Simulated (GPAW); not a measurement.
# TaCuN2 (R-3m) in GPAW: equation of state

Aim: energy against volume of TaCuN2 in PBEsol, for its equilibrium volume and stiffness.

Everything below comes from runs of GPAW 26.7.0. Logs are shortened: lines on timing, memory, paths and dates and some standing lists are left out, and cuts for length are marked. The log counts tension as positive stress, the text compression.

## 1. Starting point

The structure is trigonal, space group R-3m (No. 166). The conventional cell has a = 3.136 Å, b = 3.136 Å, c = 17.438 Å, α = 90.00°, β = 90.00°, γ = 120.00°. Ta (site symmetry -3m) has 6 N at 1.99 Å as nearest neighbours. Cu (site symmetry -3m) has 2 N at 2.08 Å as nearest neighbours. N (site symmetry 3m) has 3 Ta at 1.99 Å and 1 Cu at 2.08 Å as nearest neighbours.

## 2. Equation of state, PBEsol

Contents of run.py:

```python
from ase import Atoms
from ase.eos import EquationOfState
from ase.io import Trajectory
from ase.units import GPa
from ase.parallel import parprint
from gpaw import GPAW, PW, setup_paths

setup_paths.insert(0, '.')

atoms = Atoms(['Ta', 'Cu', 'N', 'N'],
              cell=[[1.568, 0.9052852221, 5.8126666667],
                    [-1.568, 0.9052852221, 5.8126666667],
                    [0.0, -1.8105704442, 5.8126666667]],
              scaled_positions=[[0.5, 0.5, 0.5],
                                [0.0, 0.0, 0.0],
                                [0.881, 0.881, 0.881],
                                [0.119, 0.119, 0.119]],
              pbc=True)

traj = Trajectory('eos.traj', 'w')
volumes, energies = [], []
for x in [0.94, 0.96, 0.98, 1.0, 1.02, 1.04, 1.06]:
    a = atoms.copy()
    a.set_cell(atoms.cell * x**(1 / 3), scale_atoms=True)
    calc = GPAW(mode=PW(800),
                xc='PBEsol',
                kpts={'size': (10, 10, 10), 'gamma': True},
                occupations={'name': 'fermi-dirac', 'width': 0.05},
                nbands=33,
                convergence={'density': 1e-05, 'energy': 1e-05},
                maxiter=150,
                txt=f'eos-{x:.2f}.txt')
    a.calc = calc
    energies.append(a.get_potential_energy(force_consistent=True))
    volumes.append(a.get_volume())
    p = -a.get_stress()[:3].mean() / GPa
    calc.write(f'eos-{x:.2f}.gpw')
    traj.write(a)
    parprint(f'{x:.2f} {volumes[-1]:10.4f} A^3 {energies[-1]:14.6f} eV {p:9.3f} GPa', flush=True)

v0, e0, B = EquationOfState(volumes, energies, eos='birchmurnaghan').fit()
parprint(f'V0 = {v0:.4f} A^3, E0 = {e0:.6f} eV, B0 = {B / GPa:.2f} GPa')
```

Potentials or basis: PAW data sets generated in the run's folder for this functional, pw.

Command:

```sh
> gpaw-setup -f PBEsol Cu N Ta
> OMP_NUM_THREADS=1 mpirun -n 4 gpaw python run.py
```

Standard output:

```text
__  _  _
 | _ |_)|_||  |
 |__||  | ||/\| - 26.7.0

Input parameters:
  mode=PW(ecut=800.0),
  convergence={'density': 1e-05, 'energy': 1e-05},
  kpts=MonkhorstPack(size=(10, 10, 10), gamma=True),
  maxiter=150,
  nbands=33,
  occupations=Occupations(name='fermi-dirac', width=0.05),
  xc=XC(name='PBEsol')

Diagonalizing LCAO Hamiltonian
Converting LCAO to pw mode

       N

       Ta

       N

       Cu

Atoms  # Å, Bohr magnetons
|   | symbol |         x |         y |         z |    initial magnetic moments |
|---|--------|-----------|-----------|-----------|-----------------------------|
| 0 |     Ta |  0.000000 |  0.000000 |  8.541011 | ( 0.0000,  0.0000,  0.0000) |
| 1 |     Cu |  0.000000 |  0.000000 |  0.000000 | ( 0.0000,  0.0000,  0.0000) |
| 2 |      N | -0.000000 |  0.000000 | 15.049262 | ( 0.0000,  0.0000,  0.0000) |
| 3 |      N |  0.000000 | -0.000000 |  2.032761 | ( 0.0000,  0.0000,  0.0000) |

Unit cell  # Å
| periodic |         x |         y |        z |  lengths |    angles |
|----------|-----------|-----------|----------|----------|-----------|
|      yes |  1.535991 |  0.886805 | 5.694008 | 5.963842 | 29.849544 |
|      yes | -1.535991 |  0.886805 | 5.694008 | 5.963842 | 29.849544 |
|      yes |  0.000000 | -1.773610 | 5.694008 | 5.963842 | 29.849544 |

Number of symmetries: 12
Symmetry operations  # r_c * U_cc + t_c -> r_c
|    | kind |            matrix            |
|----|------|------------------------------|
|  0 |  E   |  1, 0, 0,  0, 1, 0,  0, 0, 1 |
|  1 |  σ   |  1, 0, 0,  0, 0, 1,  0, 1, 0 |
|  2 |  σ   |  0, 1, 0,  1, 0, 0,  0, 0, 1 |
|  3 |  C3  |  0, 1, 0,  0, 0, 1,  1, 0, 0 |
|  4 |  C3  |  0, 0, 1,  1, 0, 0,  0, 1, 0 |
|  5 |  σ   |  0, 0, 1,  0, 1, 0,  1, 0, 0 |
|  6 |  C2  |  0, 0,-1,  0,-1, 0, -1, 0, 0 |
|  7 |  S6  |  0, 0,-1, -1, 0, 0,  0,-1, 0 |
|  8 |  S6  |  0,-1, 0,  0, 0,-1, -1, 0, 0 |
|  9 |  C2  |  0,-1, 0, -1, 0, 0,  0, 0,-1 |
| 10 |  C2  | -1, 0, 0,  0, 0,-1,  0,-1, 0 |
| 11 |  i   | -1, 0, 0,  0,-1, 0,  0, 0,-1 |

BZ-sampling:
  Number of BZ points: 1000
  Number of IBZ points: 116

  Monkhorst-Pack size: [10, 10, 10]
  Monkhorst-Pack shift: [0.05, 0.05, 0.05]

K-points  # in reciprocal-cell coordinates
|     |                                coordinates |     weight |
|-----|--------------------------------------------|------------|
|   0 | (  0.00000000,   0.00000000,   0.00000000) | 0.00100000 |
|   1 | (  0.10000000,   0.00000000,  -0.10000000) | 0.00600000 |
|   2 | (  0.10000000,   0.00000000,   0.00000000) | 0.00600000 |
|   3 | (  0.10000000,   0.10000000,  -0.10000000) | 0.00600000 |
|   4 | (  0.10000000,   0.10000000,   0.00000000) | 0.00600000 |
|   5 | (  0.10000000,   0.10000000,   0.10000000) | 0.00200000 |
|   6 | (  0.20000000,  -0.10000000,  -0.10000000) | 0.00600000 |
|   7 | (  0.20000000,   0.00000000,  -0.20000000) | 0.00600000 |
|   8 | (  0.20000000,   0.00000000,  -0.10000000) | 0.01200000 |
|   9 | (  0.20000000,   0.00000000,   0.00000000) | 0.00600000 |
| ... |                                            |            |
| 115 | (  0.50000000,   0.50000000,   0.50000000) | 0.00100000 |

Plane wave coefficients: 2409
Cutoff: 800.0 eV

Spin-components: 1 (collinear spins)
Bands:           33
Projectors:      22
Spin-degeneracy: 2
Datatype:        complex128

Parallelization:
  kpt:    4
  domain: 1
  band:   1

Density:
  Valence electrons: 34.0
  Components: 1
  Grid points: [40 40 40]
  Charge: 0.0  # |e|

Potential:
  Grid points: [40 40 40]

species:
  Ta:
    name:    Tantalum
    Z:       73.0
    valence: 13
    core:    60
    charge:  0.0  # [|e|]
    compensation charges:
      type: gauss
      rc: 0.42  # [Å]
      lmax: 2
    cutoffs:
      filter: 2.36  # [Å]
      core: 3.45  # [Å]
    projectors
    | kind |    occ | energy [eV] | rcut [Å] |
    |------|--------|-------------|----------|
    |   5s |  2.000 |     -72.818 |    1.365 |
    |   6s |  2.000 |      -5.457 |    1.365 |
    |   5p |  6.000 |     -39.444 |    1.349 |
    |   6p |  0.000 |      -1.369 |    1.349 |
    |   5d |  3.000 |      -3.632 |    1.307 |
    |    d |        |      23.579 |    1.307 |

    Using partial waves for Ta as LCAO basis

  Cu:
    name:    Copper
    Z:       29.0
    valence: 11
    core:    18
    charge:  0.0  # [|e|]
    compensation charges:
      type: gauss
      rc: 0.33  # [Å]
      lmax: 2
    cutoffs:
      filter: 2.06  # [Å]
      core: 2.43  # [Å]
    projectors
    | kind |    occ | energy [eV] | rcut [Å] |
    |------|--------|-------------|----------|
    |   4s |  1.000 |      -4.607 |    1.164 |
    |   4p |  0.000 |      -0.637 |    1.164 |
    |   3d | 10.000 |      -5.060 |    1.058 |
    |    s |        |      22.604 |    1.164 |
    |    p |        |      26.574 |    1.164 |
    |    d |        |      22.151 |    1.058 |

    Using partial waves for Cu as LCAO basis

  N:
    name:    Nitrogen
    Z:       7.0
    valence: 5
    core:    2
    charge:  0.0  # [|e|]
    compensation charges:
      type: gauss
      rc: 0.18  # [Å]
      lmax: 2
    cutoffs:
      filter: 1.11  # [Å]
      core: 0.96  # [Å]
    projectors
    | kind |    occ | energy [eV] | rcut [Å] |
    |------|--------|-------------|----------|
    |   2s |  2.000 |     -18.455 |    0.603 |
    |   2p |  3.000 |      -7.035 |    0.529 |
    |    s |        |       8.756 |    0.603 |
    |    p |        |      20.177 |    0.529 |
    |    d |        |       0.000 |    0.577 |

    Using partial waves for N as LCAO basis

Reference energy: -471982.560978  # eV

eigensolver:
  PPCG
  Converge bands: occupied
  niter=2

density mixing:
  MSR1-Mixer
  Pratt-step length: 0.05
  Maximum mixing coefficient: 0.75
  Old densities: 10
  SVD Regularization: 0.005
  Good broyden scale: 1.0
  Trust region scale: 1.0
  Backstep threshold: 4.0
  History deletion threshold: 6.0
  Fourier metric: weight=20.0, sigma=0.015

occupation numbers:
  Fermi-Dirac:
    width: 0.0500  # eV

poisson solver:
  ecut: 6400.0  # eV

xc functional:
  name: PBEsol with 2 nearest neighbor stencil

convergence criteria:
- Maximum integral of absolute [dens]ity change: 1e-05 electrons / valence electron
- Maximum [total energy] change in last 3 cyles: 1e-05 eV / valence electron
- Maximum integral of absolute [eigenst]ate change: 4e-08 eV^2 / valence electron
maximum number of iterations: 150

SCF iterations
|iter     | |      energy | eigst |  dens |
|---------|-|-------------|-------|-------|
|iter:   1| |  -41.084083 | +0.35 |       |
|iter:   2| |  -36.718164 | -1.40 | -0.75 |
|iter:   3| |  -34.696534 | -2.09 | -0.90 |
|iter:   4| |  -32.754876 | -1.69 | -1.02 |
|iter:   5| |  -32.592776 | -2.28 | -1.39 |
|iter:   6| |  -32.579017 | -2.74 | -1.60 |
|iter:   7| |  -32.568978 | -3.46 | -1.90 |
|iter:   8| |  -32.565590 | -4.64 | -2.48 |
|iter:   9| |  -32.564212 | -4.75 | -2.77 |
|iter:  10| |  -32.564160 | -6.33 | -3.27 |
|iter:  11| |  -32.564114c| -6.44 | -3.42 |
|iter:  12| |  -32.564088c| -6.09 | -3.67 |
|iter:  13| |  -32.564088c| -7.89c| -4.43 |
|iter:  14| |  -32.564088c| -7.57c| -4.80 |
|iter:  15| |  -32.564088c| -8.41c| -5.21c|

Converged in 15 steps
Energy contributions relative to reference atoms: (reference = -471982.560978)

Energy contributions:
  Kinetic:          60.541602
  Coulomb:         -58.601085
  Zero:              0.243392
  External:          0.000000
  Xc:              -34.747996
  Entropy:          -0.000002
  Spinorbit:         0.000000
  ----------------------------
  Free energy:     -32.564089
  Extrapolated:    -32.564088

dipole moment: (-0.000000, -0.000000, -36.824701)  # |e|*Ang

Fermi level: 9.073
Eigenvalues  # (at kpt = [0.000, 0.000, 0.000])
| band index |      eig [eV] | occ [0-2] |
|------------|---------------|-----------|
|          0 |       -59.197 |     2.000 |
|        ... |               |           |
|          9 |         5.175 |     2.000 |
|         10 |         5.965 |     2.000 |
|         11 |         6.564 |     2.000 |
|         12 |         6.564 |     2.000 |
|         13 |         6.820 |     2.000 |
|         14 |         6.820 |     2.000 |
[... 8 lines left out ...]
|         23 |        20.259 |     0.000 |
|         24 |        20.259 |     0.000 |
|        ... |               |           |
|         32 |        27.612 |     0.000 |

Gap: 0.939 eV
Transition (v -> c):
  (s=0, k=115, n=16, [0.50, 0.50, 0.50]) -> (s=0, k=77, n=17, [0.40, 0.40, -0.30])
Direct/indirect transitions are different
Direct gap: 1.369 eV
Transition at: (s=0, k=86, n=16, [0.50, 0.10, -0.10])

Stress tensor  # eV/Ang^3
|         x |         y |         z |
|-----------|-----------|-----------|
| -0.295274 | -0.000000 | -0.000000 |
|  0.000000 | -0.295274 |  0.000000 |
| -0.000000 |  0.000000 | -0.102473 |

# Writing to eos-0.94.gpw (mode='')
```

Wall time 15 min (4 MPI ranks of Intel Xeon Platinum 8488C (Sapphire Rapids), shared host); peak memory 0.63 GiB.

Results:

- Equilibrium volume: 13.38 Å³/atom (rough: see the caveat)
- Bulk modulus at fixed shape and positions: 202 GPa (rough)

Energy against volume, from the lowest point:
```
volume (Å³/atom)  energy (meV/atom)
          11.634             179.84
          11.881             126.89
          12.129              84.35
          12.377              51.19
          12.624              26.62
          12.872               9.81
          13.119               0.00
```

Caveat: with these Cu and Au data sets, volumes or pressures lay over 1.5 % or 2 GPa off other programs in two to four cells of ten; the minimum lies near or beyond the end of the volumes run; the cell was scaled at fixed shape and fractional positions, which overstates the stiffness of a crystal with free parameters, most of all of layers and chains; the run has no spin polarisation; the program warned that so skewed a cell can give wrong results.
